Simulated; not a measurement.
**CaSnB$_{2}$O$_{6}$: reading a single point**

```
CELL_PARAMETERS angstrom
2.45086 4.24502 0.00000
-2.45086 4.24502 0.00000
-2.45086 1.41501 5.40825
ATOMIC_POSITIONS crystal
Ca 0.00000 0.00000 0.00000
Sn 0.50000 0.00000 0.50000
B 0.23950 0.52100 0.71850
B 0.76050 0.47900 0.28150
O 0.50800 0.21900 0.72510
O 0.27300 0.78290 0.72510
O 0.94410 0.54790 0.72510
O 0.49200 0.78100 0.27490
O 0.72700 0.21710 0.27490
O 0.05590 0.45210 0.27490
```

Method: r2SCAN, no spin polarisation; PAW, plane waves to 500 eV, 6×6×6 Γ-centred mesh, fermi-dirac occupations (width 0.1 eV), atoms fixed.

- Forces: The largest is on O5 (and as large on other atoms): 0.46 eV/Å, components (-0.45, 0.08, 0.02). It makes 6° with the line to a nearest neighbour, B3 at 1.39 Å, pointing towards it.
- Band edges: Within 0.7 eV of the edges, the states project mainly on O p (96 %) below the gap and on Sn s (40 %), O p (19 %) and O s (17 %) above it.
- Electronic structure: The gap is 4.60 eV, indirect (the least direct gap found is 4.95 eV). A semilocal functional usually gives too small a gap.
- Stress: The pressure is -3.8 GPa (compression positive), so with the atoms held at these fractions the cell would first shrink. The principal stresses -4.8, -4.8, -1.8 GPa differ, so its shape would change too.
- Formation energy: -2.63 eV an atom against the elements' usual phases (free molecules for gases, crystals otherwise, with no correction for O₂ or N₂), so it is bound against them; other compounds may still compete. Relaxing would lower it.
- Charges: Bader charges in e: Ca +1.67, Sn +2.66, B +2.41, O -1.53. In the mean Sn gives up most and O takes most.

Origin: a database entry at a rescaled volume. 

Timing: the run behind this (10 atoms in its input) took 82 s of wall time on one thread (processor not recorded). Command: `dft run input.yaml --threads 1 --pin off --max-ram 2560MiB --backend cpu --events-out ev --progress --plain --runs-dir out`. The program was a development build.
